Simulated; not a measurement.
Input, command and steps of a relaxation.

```yaml
crystal:
  lattice:
    - [6.0881929293, 0.0, 0.0]
    - [0.0, 6.0881929293, 0.0]
    - [0.0, 0.0, 6.0881929293]
  atoms:
    - { symbol: Zn, position: [0.5, 0.5, 0.0] }
    - { symbol: Zn, position: [0.5, 0.0, 0.5] }
    - { symbol: Zn, position: [0.0, 0.5, 0.5] }
    - { symbol: Zn, position: [0.0, 0.0, 0.0] }
    - { symbol: Se, position: [0.1104243629, 0.8895756371, 0.3895756371] }
    - { symbol: Se, position: [0.8895756371, 0.3895756371, 0.1104243629] }
    - { symbol: Se, position: [0.3895756371, 0.1104243629, 0.8895756371] }
    - { symbol: Se, position: [0.6104243629, 0.6104243629, 0.6104243629] }
    - { symbol: Se, position: [0.8895756371, 0.1104243629, 0.6104243629] }
    - { symbol: Se, position: [0.1104243629, 0.6104243629, 0.8895756371] }
    - { symbol: Se, position: [0.6104243629, 0.8895756371, 0.1104243629] }
    - { symbol: Se, position: [0.3895756371, 0.3895756371, 0.3895756371] }
basis:
  ecutwfc: 420
kpoints:
  mp_grid: { grid: [6, 6, 6] }
hamiltonian:
  xc: pbe
scf:
  occupations: { method: gaussian, width: 0.02 }
output:
  forces: true
  stress: true
  eigenvalues: true
relax:
  adjacent_minimum: "off"
  f_tol: 0.008
  max_steps: 50
  cell: { stress_tol: 0.08, p_target: 10.0 }
```

```bash
dft run input.yaml --threads 2 --pin off --max-ram 5120MiB --backend cpu --events-out ev --progress --plain --runs-dir out
```

Level of theory: DFT PBE, scalar-relativistic, plane waves, PAW.

Of 4 frames 3 are shown, positions in Å and forces in eV/Å; the SCF threshold varies from step to step. Steps run on the plane waves of an earlier cell, with a Pulay correction in the pressure. The basis is chosen afresh for the last frame, the zero of the energies, and at times for earlier ones too; energy and pressure step there, also at an unchanged geometry. The relaxation lowers the enthalpy F + PV at the target pressure, so the free energy itself can rise.

```xyz
12
Lattice="6.0882 0.0000 0.0000 0.0000 6.0882 0.0000 0.0000 0.0000 6.0882" Properties=species:S:1:pos:R:3:forces:R:3 pbc="T T T" step=1 free_energy_over_end_meV_per_atom=7.16 pressure_GPa=10.95
Zn    3.0441    3.0441    0.0000    0.0000    0.0000    0.0000
Zn    3.0441    0.0000    3.0441    0.0000    0.0000    0.0000
Zn    0.0000    3.0441    3.0441    0.0000    0.0000    0.0000
Zn    0.0000    0.0000    0.0000    0.0000    0.0000    0.0000
Se    0.6723    5.4159    2.3718    0.1942   -0.1942   -0.1942
Se    5.4159    2.3718    0.6723   -0.1942   -0.1942    0.1942
Se    2.3718    0.6723    5.4159   -0.1942    0.1942   -0.1942
Se    3.7164    3.7164    3.7164    0.1942    0.1942    0.1942
Se    5.4159    0.6723    3.7164   -0.1942    0.1942    0.1942
Se    0.6723    3.7164    5.4159    0.1942    0.1942   -0.1942
Se    3.7164    5.4159    0.6723    0.1942   -0.1942    0.1942
Se    2.3718    2.3718    2.3718   -0.1942   -0.1942   -0.1942
12
Lattice="6.1005 0.0000 0.0000 0.0000 6.1005 0.0000 0.0000 0.0000 6.1005" Properties=species:S:1:pos:R:3:forces:R:3 pbc="T T T" step=2 free_energy_over_end_meV_per_atom=-1.65 pressure_GPa=9.92
Zn    3.0503    3.0503    0.0000    0.0000    0.0000    0.0000
Zn    3.0503    0.0000    3.0503    0.0000    0.0000    0.0000
Zn    0.0000    3.0503    3.0503    0.0000    0.0000    0.0000
Zn    0.0000    0.0000    0.0000    0.0000    0.0000    0.0000
Se    0.6802    5.4203    2.3700    0.0233   -0.0233   -0.0233
Se    5.4203    2.3700    0.6802   -0.0233   -0.0233    0.0233
Se    2.3700    0.6802    5.4203   -0.0233    0.0233   -0.0233
Se    3.7305    3.7305    3.7305    0.0233    0.0233    0.0233
Se    5.4203    0.6802    3.7305   -0.0233    0.0233    0.0233
Se    0.6802    3.7305    5.4203    0.0233    0.0233   -0.0233
Se    3.7305    5.4203    0.6802    0.0233   -0.0233    0.0233
Se    2.3700    2.3700    2.3700   -0.0233   -0.0233   -0.0233
12
Lattice="6.0975 0.0000 0.0000 0.0000 6.0975 0.0000 0.0000 0.0000 6.0975" Properties=species:S:1:pos:R:3:forces:R:3 pbc="T T T" step=4 free_energy_over_end_meV_per_atom=0.00 pressure_GPa=10.02
Zn    3.0488    3.0488    0.0000    0.0000    0.0000    0.0000
Zn    3.0488    0.0000    3.0488    0.0000    0.0000    0.0000
Zn    0.0000    3.0488    3.0488    0.0000    0.0000    0.0000
Zn    0.0000    0.0000    0.0000    0.0000    0.0000    0.0000
Se    0.6812    5.4164    2.3676    0.0008   -0.0008   -0.0008
Se    5.4164    2.3676    0.6812   -0.0008   -0.0008    0.0008
Se    2.3676    0.6812    5.4164   -0.0008    0.0008   -0.0008
Se    3.7299    3.7299    3.7299    0.0008    0.0008    0.0008
Se    5.4164    0.6812    3.7299   -0.0008    0.0008    0.0008
Se    0.6812    3.7299    5.4164    0.0008    0.0008   -0.0008
Se    3.7299    5.4164    0.6812    0.0008   -0.0008    0.0008
Se    2.3676    2.3676    2.3676   -0.0008   -0.0008   -0.0008
```

It took 2.5 min on 2 threads of AMD EPYC (Zen 3), with other jobs on the host, peak memory 0.88 GiB.